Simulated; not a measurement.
# AlP: other elements on the same sites, part 2 of 4

What happens to the structure of AlP under Al → Ga, P → Sb; Al → In, P → Sb? Each swap replaces an element on all its sites; cell and atoms are relaxed again.

DFT PBE, scalar-relativistic, plane waves, PAW. The steps go on from the part before.

## (4) Relaxing cell and atoms (GaSb)

File input.yaml:

```yaml
crystal:
  lattice:
    - [4.2526197586, 0.0, 0.0]
    - [-2.1263098794, 3.6828767436, 0.0]
    - [0.0, 0.0, 6.9799207979]
  atoms:
    - { symbol: Ga, position: [0.3333333333, 0.6666666667, 4.68389e-05] }
    - { symbol: Ga, position: [0.6666666667, 0.3333333333, 0.5000468389] }
    - { symbol: Sb, position: [0.3333333333, 0.6666666667, 0.3749531611] }
    - { symbol: Sb, position: [0.6666666667, 0.3333333333, 0.8749531611] }
basis:
  ecutwfc: 420
kpoints:
  mp_grid: { grid: [12, 12, 6] }
hamiltonian:
  xc: pbe
scf:
  occupations: { method: gaussian, width: 0.01 }
output:
  forces: true
  stress: true
  eigenvalues: true
  write_density: true
  write_potential: true
  elf: true
  volumetric_format: npy
relax:
  adjacent_minimum: "off"
  f_tol: 0.01
  max_steps: 60
  cell: { stress_tol: 0.1 }
```

Command:

```sh
> dft run input.yaml --threads 1 --pin off --max-ram 2560MiB --backend cpu --events-out ev --progress --plain --runs-dir out
```

The log of the run:

```text
Warning: RAYON_NUM_THREADS=1 ignored (pool sized by the plan → 1); use --threads N
Engine: dft, x86_64-unknown-linux-gnu
Pseudopotentials: kind: paw
Pseudopotential: Ga, paw, valence charge 13, recommended cutoff 420 eV (normal), Ga.paw
Pseudopotential: Sb, paw, valence charge 15, recommended cutoff 420 eV (normal), Sb.paw
Functional definition: PBE
  parameter kappa = 0.804
  parameter beta = 0.06672455060314922
  exchange = pbe_x(kappa = kappa, mu = beta*pi^2/3)
  correlation = pbe_c(beta = beta)
Crystal: 4 atoms, lattice volume = 109.319 Å³
Basis set: ecut = 420 eV, 2105 PW (Γ), exchange–correlation on 60×60×96 points (8 copies of the dense FFT grid, shifted against one another)
Bands: 34, of which v1, the nominal top of the filled ones, is band 28 counted from 1 (27 counted from 0)
Symmetry: 12 space group operations
Space group: P63mc (ITA 186), of the structure as read, at distance tolerance 4.8e-5 Å
k-points: 76 of 864 (time reversal used)
Non-local potential: Ga, projectors of the file, l = 0: 2, l = 1: 2, l = 2: 3, l = 3: 1
Non-local potential: Sb, projectors of the file, l = 0: 2, l = 1: 2, l = 2: 2, l = 3: 2
PAW form: soft (Blöchl's): semilocal exchange-correlation on the pseudo side does not see the compensation charge
PAW one-centre angular grid: Ga, 590 points (default); XC on 64 Gauss nodes
PAW one-centre angular grid: Sb, 590 points (default); XC on 64 Gauss nodes
Initial density: superposition of atomic densities (neutral atoms: chi_scale 0, normalization atom), corrected by the library's trained network
Initial wavefunctions: pseudopotential atomic-orbital guess
Functional: x = pbe(κ = 0.804, μ = 0.2195149727645171), c = pbe(β = 0.06672455060314922)
SCF iter   1: F=—  HF=-20535.476834 eV  |F-HF|=—  |Δ(HF+E_count)|=         —  Δρ=1.30e-3  dr2=1.90e-3  ethr=1.77e-3  ⟨swp⟩=7.0  Hψ=10951  notcnv=0
preconditioner: auto → Resta (q_TF=auto, 2.440 Å⁻¹)  ε∞=3.3  [insulator: Δε(μ)=0.166 eV  Ē_g=14.017 eV  σ=0.010 eV  W_gap=1.00  n_scr=22 (ndim 8)  ℏωp=21.3 eV  f_vac=0.075  D(μ)=0.00/eV (n_scr^D=0)  ε∞_Penn≈3.3]
SCF iter   2: F=—  HF=-20535.473739 eV  |F-HF|=—  |Δ(HF+E_count)|=   3.09e-3  Δρ=8.06e-4  dr2=9.23e-4  ethr=3.39e-6  ⟨swp⟩=2.1  Hψ=5698  notcnv=0  defer=106
SCF iter   3: F=—  HF=-20535.473672 eV  |F-HF|=—  |Δ(HF+E_count)|=   6.78e-5  Δρ=3.64e-4  dr2=2.26e-4  ethr=1.65e-6  ⟨swp⟩=2.0  Hψ=4196  notcnv=0  defer=106
SCF iter   4: F=—  HF=-20535.473804 eV  |F-HF|=—  |Δ(HF+E_count)|=   1.32e-4  Δρ=1.86e-4  dr2=3.56e-5  ethr=4.04e-7  ⟨swp⟩=2.0  Hψ=4956  notcnv=0  defer=106
SCF iter   5: F=—  HF=-20535.473782 eV  |F-HF|=—  |Δ(HF+E_count)|=   2.24e-5  Δρ=8.71e-5  dr2=7.16e-6  ethr=6.35e-8  ⟨swp⟩=2.0  Hψ=4606  notcnv=0  defer=106
SCF iter   6: F=—  HF=-20535.473788 eV  |F-HF|=—  |Δ(HF+E_count)|=   5.92e-6  Δρ=1.23e-5  dr2=1.83e-7  ethr=1.28e-8  ⟨swp⟩=2.0  Hψ=4606  notcnv=0  defer=106
SCF iter   7: F=-20535.473788 eV  HF=-20535.473788 eV  |F-HF|=1.17e-9  |Δ(HF+E_count)|=   3.63e-7  Δρ=3.42e-6  dr2=1.06e-8  ethr=1.79e-10  ⟨swp⟩=13.3  Hψ=18874  notcnv=0
SCF 1 converged in 7 iterations: F = -20535.473788 eV  dr2 = 1.06e-8
relax step   1: F+E_penalty+E_count = -20535.47378800 eV  Δ(F+E_penalty+E_count) = +0.000e0 eV  max|allowed force component| = 2.980e-2 eV/Å  Δτ_max = 0.0000 Å  P = +5.116 GPa  Ω = 109.319 Å³  (7 SCF iters, dr2 threshold 1.00e-7 eV, accepted)
Crystal: 4 atoms, lattice volume = 123.092 Å³
Basis set: ecut = 420 eV, 2419 PW (Γ), exchange–correlation on 60×60×96 points (8 copies of the dense FFT grid, shifted against one another)
Initial density: handed on by an earlier stage of this run
Initial wavefunctions: those handed on with the density
iter 1 solved again at ethr=3.67e-5 eV; its pass at ethr=3.10e-3 eV (dr2=2.06e-2 eV) is discarded
SCF iter   1: F=—  HF=-20535.610156 eV  |F-HF|=—  |Δ(HF+E_count)|=         —  Δρ=3.73e-3  dr2=2.09e-2  ethr=3.67e-5  ⟨swp⟩=2.0  Hψ=16626  notcnv=0
preconditioner: auto → Kerker (q_TF=auto, 2.393 Å⁻¹)  [metal: Δε(μ)=0.000 eV  Ē_g=13.539 eV  σ=0.010 eV  W_gap=0.00  n_scr=34 (ndim 8)  ℏωp=20.1 eV  f_vac=0.125  D(μ)=0.26/eV (n_scr^D=0)]
SCF iter   2: F=—  HF=-20535.610515 eV  |F-HF|=—  |Δ(HF+E_count)|=   3.59e-4  Δρ=2.52e-3  dr2=1.15e-2  ethr=3.67e-5  ⟨swp⟩=1.0  Hψ=2587  notcnv=0
SCF iter   3: F=—  HF=-20535.611939 eV  |F-HF|=—  |Δ(HF+E_count)|=   1.42e-3  Δρ=6.25e-4  dr2=1.20e-3  ethr=2.05e-5  ⟨swp⟩=2.0  Hψ=3379  notcnv=0
SCF iter   4: F=—  HF=-20535.613105 eV  |F-HF|=—  |Δ(HF+E_count)|=   1.17e-3  Δρ=2.39e-4  dr2=1.06e-4  ethr=2.15e-6  ⟨swp⟩=2.2  Hψ=3661  notcnv=0
SCF iter   5: F=—  HF=-20535.613347 eV  |F-HF|=—  |Δ(HF+E_count)|=   2.41e-4  Δρ=1.37e-4  dr2=2.42e-5  ethr=1.89e-7  ⟨swp⟩=2.0  Hψ=4368  notcnv=0
SCF iter   6: F=—  HF=-20535.613344 eV  |F-HF|=—  |Δ(HF+E_count)|=   2.47e-6  Δρ=6.29e-5  dr2=6.38e-6  ethr=4.33e-8  ⟨swp⟩=2.0  Hψ=3953  notcnv=0
SCF iter   7: F=—  HF=-20535.613363 eV  |F-HF|=—  |Δ(HF+E_count)|=   1.90e-5  Δρ=2.17e-5  dr2=1.21e-6  ethr=1.14e-8  ⟨swp⟩=3.0  Hψ=4052  notcnv=0
SCF iter   8: F=-20535.613366 eV  HF=-20535.613366 eV  |F-HF|=1.25e-7  |Δ(HF+E_count)|=   3.08e-6  Δρ=7.42e-6  dr2=1.21e-7  ethr=7.14e-10  ⟨swp⟩=13.0  Hψ=21483  notcnv=0
SCF 2 converged in 8 iterations: F = -20535.613366 eV  dr2 = 1.21e-7
relax step   2: F+E_penalty+E_count = -20535.61336622 eV  Δ(F+E_penalty+E_count) = -1.396e-1 eV  max|allowed force component| = 3.998e-2 eV/Å  Δτ_max = 0.0075 Å  P = -1.115 GPa  Ω = 123.092 Å³  energy of the carried Pulay correction = -3.115e-3 eV  (8 SCF iters, dr2 threshold 4.00e-7 eV, accepted)
Crystal: 4 atoms, lattice volume = 120.450 Å³
Basis set: ecut = 420 eV, 2335 PW (Γ), exchange–correlation on 60×60×96 points (8 copies of the dense FFT grid, shifted against one another)
iter 1 solved again at ethr=1.59e-6 eV; its pass at ethr=3.10e-3 eV (dr2=8.88e-4 eV) is discarded
SCF iter   1: F=—  HF=-20535.625537 eV  |F-HF|=—  |Δ(HF+E_count)|=         —  Δρ=9.36e-4  dr2=9.05e-4  ethr=1.59e-6  ⟨swp⟩=2.9  Hψ=15397  notcnv=0
preconditioner: auto → Kerker (q_TF=auto, 2.401 Å⁻¹)  [metal: Δε(μ)=0.000 eV  Ē_g=13.643 eV  σ=0.010 eV  W_gap=0.00  n_scr=34 (ndim 8)  ℏωp=20.3 eV  f_vac=0.086  D(μ)=0.26/eV (n_scr^D=0)]
SCF iter   2: F=—  HF=-20535.625493 eV  |F-HF|=—  |Δ(HF+E_count)|=   4.34e-5  Δρ=5.86e-4  dr2=4.77e-4  ethr=1.59e-6  ⟨swp⟩=1.0  Hψ=2584  notcnv=0
SCF iter   3: F=—  HF=-20535.625471 eV  |F-HF|=—  |Δ(HF+E_count)|=   2.21e-5  Δρ=1.37e-4  dr2=3.95e-5  ethr=8.51e-7  ⟨swp⟩=2.0  Hψ=3114  notcnv=0
SCF iter   4: F=—  HF=-20535.625491 eV  |F-HF|=—  |Δ(HF+E_count)|=   2.03e-5  Δρ=7.02e-5  dr2=7.52e-6  ethr=7.06e-8  ⟨swp⟩=2.0  Hψ=3953  notcnv=0
SCF iter   5: F=—  HF=-20535.625496 eV  |F-HF|=—  |Δ(HF+E_count)|=   4.48e-6  Δρ=3.51e-5  dr2=2.54e-6  ethr=1.34e-8  ⟨swp⟩=2.0  Hψ=3953  notcnv=0
SCF iter   6: F=-20535.625499 eV  HF=-20535.625498 eV  |F-HF|=7.04e-7  |Δ(HF+E_count)|=   2.45e-6  Δρ=1.24e-5  dr2=3.66e-7  ethr=7.14e-10  ⟨swp⟩=8.8  Hψ=21097  notcnv=0
SCF 3 converged in 6 iterations: F = -20535.625499 eV  dr2 = 3.66e-7
relax step   3: F+E_penalty+E_count = -20535.62549907 eV  Δ(F+E_penalty+E_count) = -1.213e-2 eV  max|allowed force component| = 3.086e-2 eV/Å  Δτ_max = 0.0081 Å  P = -0.202 GPa  Ω = 120.450 Å³  energy of the carried Pulay correction = -2.546e-3 eV  (6 SCF iters, dr2 threshold 4.00e-7 eV, accepted)
Crystal: 4 atoms, lattice volume = 119.912 Å³
iter 1 solved again at ethr=2.04e-7 eV; its pass at ethr=3.10e-3 eV (dr2=1.14e-4 eV) is discarded
SCF iter   1: F=—  HF=-20535.626309 eV  |F-HF|=—  |Δ(HF+E_count)|=         —  Δρ=3.29e-4  dr2=7.95e-5  ethr=2.04e-7  ⟨swp⟩=3.7  Hψ=14726  notcnv=0
preconditioner: auto → Kerker (q_TF=auto, 2.403 Å⁻¹)  [metal: Δε(μ)=0.000 eV  Ē_g=13.654 eV  σ=0.010 eV  W_gap=0.00  n_scr=34 (ndim 8)  ℏωp=20.3 eV  f_vac=0.088  D(μ)=0.26/eV (n_scr^D=0)]
SCF iter   2: F=—  HF=-20535.626294 eV  |F-HF|=—  |Δ(HF+E_count)|=   1.52e-5  Δρ=1.90e-4  dr2=3.79e-5  ethr=1.42e-7  ⟨swp⟩=1.0  Hψ=2584  notcnv=0
SCF iter   3: F=—  HF=-20535.626291 eV  |F-HF|=—  |Δ(HF+E_count)|=   2.90e-6  Δρ=4.15e-5  dr2=3.73e-6  ethr=6.77e-8  ⟨swp⟩=2.0  Hψ=3120  notcnv=0
SCF iter   4: F=—  HF=-20535.626293 eV  |F-HF|=—  |Δ(HF+E_count)|=   1.84e-6  Δρ=3.33e-5  dr2=1.25e-6  ethr=6.67e-9  ⟨swp⟩=2.0  Hψ=3953  notcnv=0
SCF iter   5: F=—  HF=-20535.626293 eV  |F-HF|=—  |Δ(HF+E_count)|=   3.62e-7  Δρ=1.20e-5  dr2=3.05e-7  ethr=2.24e-9  ⟨swp⟩=2.0  Hψ=3936  notcnv=0
SCF iter   6: F=-20535.626293 eV  HF=-20535.626293 eV  |F-HF|=2.12e-8  |Δ(HF+E_count)|=   5.17e-7  Δρ=4.70e-6  dr2=3.10e-8  ethr=2.69e-10  ⟨swp⟩=11.0  Hψ=19596  notcnv=0
SCF 4 converged in 6 iterations: F = -20535.626293 eV  dr2 = 3.10e-8
relax step   4: F+E_penalty+E_count = -20535.62629307 eV  Δ(F+E_penalty+E_count) = -7.940e-4 eV  max|allowed force component| = 4.432e-3 eV/Å  Δτ_max = 0.0037 Å  P = -0.009 GPa  Ω = 119.912 Å³  energy of the carried Pulay correction = -2.429e-3 eV  (6 SCF iters, dr2 threshold 1.50e-7 eV, accepted)
Basis set: ecut = 420 eV, 2335 PW (Γ), exchange–correlation on 60×60×100 points (8 copies of the dense FFT grid, shifted against one another)
Initial wavefunctions: pseudopotential atomic-orbital guess (no wavefunctions were taken with the density)
iter 1 solved again at ethr=5.41e-7 eV; its pass at ethr=3.10e-3 eV (dr2=3.03e-4 eV) is discarded
SCF iter   1: F=—  HF=-20535.611527 eV  |F-HF|=—  |Δ(HF+E_count)|=         —  Δρ=7.08e-4  dr2=2.43e-5  ethr=5.41e-7  ⟨swp⟩=3.2  Hψ=17195  notcnv=0
preconditioner: auto → Kerker (q_TF=auto, 2.403 Å⁻¹)  [metal: Δε(μ)=0.000 eV  Ē_g=13.656 eV  σ=0.010 eV  W_gap=0.00  n_scr=34 (ndim 8)  ℏωp=20.3 eV  f_vac=0.090  D(μ)=0.26/eV (n_scr^D=0)]
SCF iter   2: F=—  HF=-20535.623815 eV  |F-HF|=—  |Δ(HF+E_count)|=   1.23e-2  Δρ=3.61e-4  dr2=5.27e-6  ethr=4.34e-8  ⟨swp⟩=2.7  Hψ=4464  notcnv=0
SCF iter   3: F=—  HF=-20535.628222 eV  |F-HF|=—  |Δ(HF+E_count)|=   4.41e-3  Δρ=6.28e-5  dr2=3.52e-7  ethr=9.40e-9  ⟨swp⟩=2.8  Hψ=4430  notcnv=0
SCF iter   4: F=—  HF=-20535.628353 eV  |F-HF|=—  |Δ(HF+E_count)|=   1.32e-4  Δρ=1.53e-5  dr2=1.86e-7  ethr=6.29e-10  ⟨swp⟩=2.0  Hψ=3922  notcnv=0
SCF iter   5: F=—  HF=-20535.628357 eV  |F-HF|=—  |Δ(HF+E_count)|=   3.26e-6  Δρ=7.34e-6  dr2=9.34e-8  ethr=3.32e-10  ⟨swp⟩=2.0  Hψ=3774  notcnv=0
SCF iter   6: F=—  HF=-20535.628357 eV  |F-HF|=—  |Δ(HF+E_count)|=   4.65e-7  Δρ=3.52e-6  dr2=3.67e-8  ethr=1.67e-10  ⟨swp⟩=3.0  Hψ=4120  notcnv=0
SCF iter   7: F=—  HF=-20535.628357 eV  |F-HF|=—  |Δ(HF+E_count)|=   4.49e-8  Δρ=1.36e-6  dr2=6.23e-9  ethr=6.55e-11  ⟨swp⟩=2.0  Hψ=3157  notcnv=0
SCF iter   8: F=-20535.628357 eV  HF=-20535.628357 eV  |F-HF|=2.07e-10  |Δ(HF+E_count)|=   4.90e-9  Δρ=2.28e-7  dr2=1.47e-10  ethr=1.00e-12  ⟨swp⟩=5.8  Hψ=14014  notcnv=0
SCF 5 converged in 8 iterations: F = -20535.628357 eV  dr2 = 1.47e-10
relax step   5: F+E_penalty+E_count = -20535.62835726 eV  Δ(F+E_penalty+E_count) = -2.064e-3 eV  max|allowed force component| = 4.413e-3 eV/Å  Δτ_max = 0.0000 Å  P = -0.018 GPa  Ω = 119.912 Å³  stress off target by 3.18e-2 GPa  SCF on the basis re-selected at this cell (its energy is not comparable with the rows above)  (8 SCF iters)
basis re-selected at this cell: Δ(F+E_penalty+E_count) = -2.064e-3 eV, ΔP = -0.009 GPa vs the last step (what re-selecting the basis moved, of the pressure what is left beyond the Pulay correction that the steps carried, after the strain that the cell walked since its last selection, with what the two solves' SCF thresholds leave and, on support functions, any second-order correction that the steps lacked; it is no measure of the basis error at this ecutwfc). The dense FFT grid was sized anew with the basis: this SCF ran on 30×30×50 points, the steps before it on 30×30×48, so part of this shift can come from that change (see relax.cell in the input reference). This SCF's stress stands 3.18e-2 GPa from its target on what of the cell is left free (relax.cell.stress_tol is 1.00e-1 GPa) and its largest allowed force component is 4.41e-3 eV/Å (relax.f_tol is 1.00e-2 eV/Å): within both
SCF converged after 8 iterations
Free energy (F): -20535.628357 eV
Harris-Foulkes:  -20535.628357 eV  (|F-HF|=2.07e-10)
Internal energy: -20535.628344 eV  (E = F + TS)
E sigma→0 (E₀):  -20535.628351 eV
Entropy (-TS):   -0.000013 eV (-0.003 meV/atom)
Fermi energy:    7.217976 eV
--- Per-component energies (eV) ---
  E_band       = -549.524002
  E_kinetic    = 644.024335
  E_local      = -7963.802170  (includes V_loc(G=0)·N_el)
  E_nonlocal   = 1574.147761
  E_hartree    = 3658.273535
  E_xc         = -413.655357
  E_vxc        = -306.577436  (∫ρ·V_xc dr)
  E_paw        = -13129.614058  (= ΣΔE_a)
  E_vpaw       = -1813.863678  (= ΣTr[D̂ρ^β])
  E_aug_tail   = -0.000250  (compensation charges beyond the density's cutoff)
  E_ewald      = -4905.002141
  E_smearing   = -0.000013  (= −TS)
  E_closure    = -0.000000  (closes the sum)
  Σ components = -20535.628357   (vs F -20535.628357, Δ=0.00e0)
--- Forces (eV/Å), atoms counted from 1 ---
  atom   1  Ga    -0.00000000    -0.00000000    -0.00441255
  atom   2  Ga     0.00000000     0.00000000    -0.00441255
  atom   3  Sb    -0.00000000    -0.00000000     0.00441257
  atom   4  Sb     0.00000000     0.00000000     0.00441257
  max |Σ_I F_I| component: 4.08e-8 eV/Å
--- Stress (GPa, compression-positive) ---
       -0.031815       0.000000      -0.000000
        0.000000      -0.031815       0.000000
       -0.000000       0.000000       0.008828
  P = ⅓ Tr σ = -0.0183 GPa (-0.183 kbar)
--- Band table (eV; the first three rows and the last of 76) ---
  k-point 0: bands = ["-21.5700", "-21.5694", "-21.5672", "-21.5672", "-21.5662", "-21.5662", "-21.5531", "-21.5531", "-21.5512", "-21.5512", "-7.8265", "-7.8035", "-7.8023", "-7.8023", "-7.7951", "-7.7951", "-7.7631", "-7.7631", "-7.7597", "-7.7597", "-4.0512", "-2.5569", "0.9830", "6.0261", "6.0261", "6.8794", "7.0721", "7.2180", "7.2180", "7.2865", "9.7785", "9.7785", "10.1161", "11.5423"]
  k-point 1: bands = ["-21.5699", "-21.5695", "-21.5672", "-21.5672", "-21.5663", "-21.5663", "-21.5529", "-21.5529", "-21.5513", "-21.5513", "-7.8249", "-7.8051", "-7.8019", "-7.8019", "-7.7957", "-7.7957", "-7.7628", "-7.7628", "-7.7599", "-7.7599", "-3.9843", "-2.7233", "1.2893", "5.6712", "6.0856", "6.0856", "7.1028", "7.1028", "7.3613", "8.0189", "9.8974", "9.8974", "10.1486", "11.3880"]
  k-point 2: bands = ["-21.5698", "-21.5696", "-21.5670", "-21.5670", "-21.5665", "-21.5665", "-21.5526", "-21.5526", "-21.5517", "-21.5517", "-7.8207", "-7.8093", "-7.8008", "-7.8008", "-7.7971", "-7.7971", "-7.7621", "-7.7621", "-7.7604", "-7.7604", "-3.7876", "-3.0908", "2.0725", "4.3627", "6.2576", "6.2576", "6.8298", "6.8298", "7.5798", "8.2274", "10.1985", "10.1985", "10.8461", "11.0224"]
  k-point 75: bands = ["-21.5687", "-21.5687", "-21.5655", "-21.5655", "-21.5653", "-21.5653", "-21.5515", "-21.5515", "-21.5514", "-21.5514", "-7.8341", "-7.8341", "-7.7887", "-7.7887", "-7.7884", "-7.7884", "-7.7631", "-7.7631", "-7.7629", "-7.7629", "-1.9617", "-1.9617", "0.7223", "0.7223", "3.8124", "3.8124", "5.5770", "5.5770", "8.5643", "8.5643", "11.2442", "11.2442", "12.3900", "12.3900"]
--- Relaxed structure (4 steps of the walk, 4 accepted, 1 SCFs on fresh bases) ---
  F+E_penalty+E_count = -20535.62835726 eV   max|allowed force component| = 4.413e-3 eV/Å   (the final SCF, on the basis selected at the relaxed cell)
  cell:  # Å, volume = 119.9120 Å³
    - [4.379537650897244, 5.945804238391781e-11, 2.2838681657059984e-34]
    - [-2.189768825500114, 3.7927908624777085, 1.3304257300731442e-34]
    - [3.7485643706867003e-34, 4.685705463358374e-34, 7.218971667998193]
  atoms:
    - { symbol: Ga, position: [0.3333333333333333, 0.6666666666666667, 0.0004882972524095427] }
    - { symbol: Ga, position: [0.6666666666666666, 0.3333333333333333, 0.5004882972524095] }
    - { symbol: Sb, position: [0.3333333333333333, 0.6666666666666667, 0.37451170274759044] }
    - { symbol: Sb, position: [0.6666666666666666, 0.3333333333333333, 0.8745117027475904] }
```

It took 75 s on 1 thread of Intel Xeon 6975P-C (Granite Rapids), shared host; peak memory 0.59 GiB.

Step by step:

```
step  E - E(step 1) (eV/cell)  largest force component (eV/Å)  pressure (GPa)  volume (Å³)
   1                   0.0000                          0.0298            5.12       109.32
   2                  -0.1396                          0.0400           -1.12       123.09
   3                  -0.1517                          0.0309           -0.20       120.45
   4                  -0.1525                          0.0044           -0.01       119.91
   5                  -0.1546                          0.0044           -0.02       119.91
```

Step 1 is the start. Step 5 repeats the geometry before it on a plane-wave basis chosen anew for that cell, so its energy need not be comparable with the rows above.

|  | before | after | change |
| --- | --- | --- | --- |
| a (Å) | 4.253 | 4.380 | +3.0 % |
| b (Å) | 4.253 | 4.380 | +3.0 % |
| c (Å) | 6.980 | 7.219 | +3.4 % |
| volume (Å³/atom) | 27.33 | 29.98 | +9.7 % |
| shortest distance (Å) | 2.606 | 2.687 | +3.1 % |
| space group (0.01 Å) | P6_3mc | P6_3mc | same |

The run keeps the 12 symmetry operations of the start, so it could not have lowered the symmetry.

Density in a lattice plane of the grid's cell (edges 4.38 and 7.22 Å, at 0.333 of the third edge), which holds Ga and Sb.

Values in e/Å³, 12 rows by 8 columns:
```
 0.21  0.13  0.14  0.29  1.18 10.34  6.20  0.65
 0.15  0.07  0.08  0.24  1.18 10.77  6.45  0.62
 0.07  0.03  0.04  0.11  0.36  0.76  0.64  0.25
 0.05  0.02  0.03  0.07  0.20  0.37  0.32  0.15
 0.08  0.05  0.05  0.11  0.39  2.06  1.25  0.24
 0.16  0.12  0.13  0.21  0.87 30.45 12.69  0.47
 0.21  0.22  0.22  0.23  0.42  1.96  1.20  0.31
 0.15  0.20  0.19  0.14  0.13  0.16  0.15  0.13
 0.07  0.10  0.10  0.07  0.04  0.03  0.03  0.05
 0.05  0.07  0.06  0.04  0.03  0.04  0.03  0.03
 0.08  0.09  0.09  0.08  0.09  0.10  0.10  0.08
 0.16  0.14  0.15  0.19  0.35  0.66  0.55  0.28
```
Columns run along the first of these edges and rows up along the second, over one cell in 8 and 12 even steps from the bottom left corner. Atoms in the plane (fractional): Ga at (0.67, 0.50), Sb at (0.67, 0.87).

ELF in the same plane.

Values, 12 rows by 8 columns:
```
0.62 0.34 0.42 0.60 0.30 0.01 0.06 0.39
0.52 0.20 0.29 0.52 0.30 0.02 0.06 0.38
0.31 0.06 0.10 0.43 0.47 0.38 0.40 0.51
0.14 0.03 0.04 0.24 0.55 0.61 0.61 0.47
0.25 0.16 0.18 0.30 0.27 0.18 0.22 0.28
0.51 0.47 0.49 0.46 0.23 0.10 0.05 0.29
0.62 0.51 0.54 0.59 0.30 0.18 0.22 0.38
0.52 0.48 0.49 0.49 0.36 0.27 0.28 0.41
0.31 0.43 0.40 0.24 0.10 0.07 0.07 0.13
0.14 0.26 0.23 0.10 0.04 0.04 0.04 0.05
0.25 0.25 0.25 0.27 0.35 0.40 0.39 0.31
0.51 0.31 0.35 0.58 0.47 0.37 0.38 0.56
```
Columns run along the first of these edges and rows up along the second, over one cell in 8 and 12 even steps from the bottom left corner. Atoms in the plane (fractional): Ga at (0.67, 0.50), Sb at (0.67, 0.87).

Both are smooth fields of the valence electrons: close to the nuclei they are not physical.

The highest ELF values outside the cores: 0.72 on the Sb–Ga line, 1.3 Å from Sb.

## (5) Second relaxation (GaSb)

File input.yaml:

```yaml
crystal:
  lattice:
    - [4.3795376509, 1.0e-10, 0.0]
    - [-2.1897688255, 3.7927908625, 0.0]
    - [0.0, 0.0, 7.218971668]
  atoms:
    - { symbol: Ga, position: [0.3333333333, 0.6666666667, 0.0004882973] }
    - { symbol: Ga, position: [0.6666666667, 0.3333333333, 0.5004882973] }
    - { symbol: Sb, position: [0.3333333333, 0.6666666667, 0.3745117027] }
    - { symbol: Sb, position: [0.6666666667, 0.3333333333, 0.8745117027] }
basis:
  ecutwfc: 420
kpoints:
  mp_grid: { grid: [12, 12, 6] }
hamiltonian:
  xc: pbe
scf:
  occupations: { method: gaussian, width: 0.1 }
output:
  forces: true
  stress: true
  eigenvalues: true
relax:
  adjacent_minimum: "off"
  f_tol: 0.01
  max_steps: 60
  cell: { stress_tol: 0.1 }
```

Command:

```sh
> dft run input.yaml --threads 1 --pin off --max-ram 2560MiB --backend cpu --events-out ev --progress --plain --runs-dir out
```

The log of the run, shortened:

```text
Warning: RAYON_NUM_THREADS=1 ignored (pool sized by the plan → 1); use --threads N
[...]
[... 4 set-up lines as earlier in the session ...]
[...]
Crystal: 4 atoms, lattice volume = 119.912 Å³
[...]
  cell:  # Å, volume = 119.9120 Å³
    - [4.379537650923195, 7.88675411183808e-11, 0.0]
    - [-2.189768825529899, 3.7927908624904783, 0.0]
    - [0.0, 0.0, 7.218971668]
  atoms:
    - { symbol: Ga, position: [0.3333333333333333, 0.6666666666666666, 0.0004882972999999999] }
    - { symbol: Ga, position: [0.6666666666666665, 0.33333333333333337, 0.5004882972999999] }
    - { symbol: Sb, position: [0.3333333333333333, 0.6666666666666666, 0.37451170269999995] }
    - { symbol: Sb, position: [0.6666666666666665, 0.33333333333333337, 0.8745117026999998] }
```

Wall time 29 s (1 thread of Intel Xeon 6975P-C (Granite Rapids), shared host); peak memory 0.58 GiB.

Relaxation path:

```csv
step,E - E(step 1) (eV/cell),largest force component (eV/Å),pressure (GPa),volume (Å³)
1,0.0000,0.0047,-0.02,119.91
2,0.0000,0.0048,-0.02,119.91
```

Step 1 is the start. Step 2 repeats the geometry before it on a plane-wave basis chosen anew for that cell, so its energy need not be comparable with the rows above.

|  | before | after | change |
| --- | --- | --- | --- |
| a (Å) | 4.380 | 4.380 | 0.0 % |
| b (Å) | 4.380 | 4.380 | 0.0 % |
| c (Å) | 7.219 | 7.219 | 0.0 % |
| volume (Å³/atom) | 29.98 | 29.98 | 0.0 % |
| shortest distance (Å) | 2.687 | 2.687 | 0.0 % |
| space group (0.01 Å) | P6_3mc | P6_3mc | same |

Forces and stress were held to the start's 12 operations: a distortion of lower symmetry was not tested.

## (6) The substitution Al → In, P → Sb

InSb starts from the relaxed positions of AlP, with all lengths scaled by 1.150, a guess from tabulated radii.

(Part 2 of 4 ends here.)
